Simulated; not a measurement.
The system is Na2Te.

```
Te Na
1.0
     0.00000    3.65700    3.65700
     3.65700    0.00000    3.65700
     3.65700    3.65700    0.00000
Te Na
1 2
Direct
  0.00000 0.00000 0.00000
  0.75000 0.75000 0.75000
  0.25000 0.25000 0.25000
```

Base run:

```yaml
Program: an electronic-structure code
Functional: LDA
Potentials_or_basis: built-in PAW
Cutoff: "420 eV (not typed: the program's choice for these potentials)"
k_mesh: 6 × 6 × 6
Occupations: fermi-dirac, width 0.05 eV
Spin: no spin polarisation
```

Its results: band gap on the k mesh 1.83 eV, direct; pressure -1.6 GPa.

**Question.** The run is repeated on the same cell with these changes: functional from LDA to r2SCAN; cutoff from 420 eV (not typed: the program's choice for these potentials) to 500 eV (not typed: the program's choice for these potentials). What comes out?

**Answer.** Band gap on the k mesh 2.63 eV, direct; pressure -0.3 GPa.

r2SCAN gives the wider gap, since meta-GGAs in the generalised Kohn-Sham scheme recover part of the derivative discontinuity.

Caveats: spin-orbit coupling is left out, which moves the levels of the heavy elements; the PAW data sets come from PBE, with cores solved anew for the run's functional, which leaves a small shift of forces and pressure.

Wall time of the runs with 3 atoms in the input: LDA band structure, 6.9 s; r2SCAN band structure, 9.2 s. They ran on 2 threads of Arm Neoverse V1. Launch command: `dft run input.yaml --threads 2 --pin off --max-ram 5632MiB --backend cpu --events-out ev --progress --plain --runs-dir out`. Each time covers all that its run computed. The hosts were shared with other jobs. The program was a development build.
